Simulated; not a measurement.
# Strain and the gap of Sr2NCl (R-3m)

Sr2NCl (started from an entry of an open crystallographic database), relaxed with r2SCAN. It is trigonal, R-3m (No. 166); conventional cell a = 3.889 Å, c = 21.102 Å, 23.03 Å³ an atom. Sr has 3 N at 2.61 Å and 3 Cl at 3.13 Å; N has 6 Sr at 2.61 Å; Cl has 6 Sr at 3.13 Å.

The axes x, y and z are those of this cell:
```
Sr N Cl
1.0
     1.94426    1.12252    7.03393
    -1.94426    1.12252    7.03393
     0.00000   -2.24503    7.03393
Sr N Cl
2 1 1
Direct
  0.23020 0.23020 0.23020
  0.76980 0.76980 0.76980
  0.50000 0.50000 0.50000
  0.00000 0.00000 0.00000
```

Unstrained: The PBE gap is direct at F: 1.911 eV. The r2SCAN gap is direct at F: 2.208 eV. The HSE06 gap is direct at F: 2.919 eV. Meshes: PBE 8×8×8, r2SCAN 8×8×8, HSE06 6×6×6. Strains are changes of length per length. After each strain the atoms were relaxed again with r2SCAN within the symmetry that the strain leaves, so tilts or polar shifts that break it weren't tested; points keep the names that they have in the unstrained zone. No spin polarisation and no zero-point or thermal motion.

Changes of the least gap in eV (an overlap counts as a negative gap):

| strain | volume change (%) | space group | PBE | r2SCAN | HSE06 | energy rise, r2SCAN (meV/atom) |
| --- | --- | --- | --- | --- | --- | --- |
| uniaxial -1.25 % along y | -1.3 | C2/m | -0.046 | -0.048 | – | 1.2 |

Uniaxial -1.25 % along y, other directions held. r2SCAN: the gap goes from 2.208 to 2.160 eV (-0.048 eV); it turns from direct (F) to indirect (F → F [(1/2, 1/2, 0)]); least and direct gap lie within 0.04 eV, so its kind isn't settled. Stress change with r2SCAN, compression positive: xx +0.41, yy +1.33, zz +0.38, yz -0.09 GPa.

Cost: 8 timed runs behind this (inputs of 4 atoms) needed 4.8 s to 2.9 min of wall time each (median 19 s), on 2 to 4 threads of Arm Neoverse N1 or Arm Neoverse V2. For example: PBE band structure, 4.8 s on 2 threads; PBE single point, 11 s on 4 threads; PBE relaxation, 15 s on 2 threads; r2SCAN single point (2 runs), 10 to 24 s each on 2 to 4 threads; r2SCAN relaxation, 52 s on 2 threads; HSE06 single point, 2.9 min on 2 threads. This isn't a like-for-like benchmark. The hosts were shared, so the times are rough. The program was a development build.
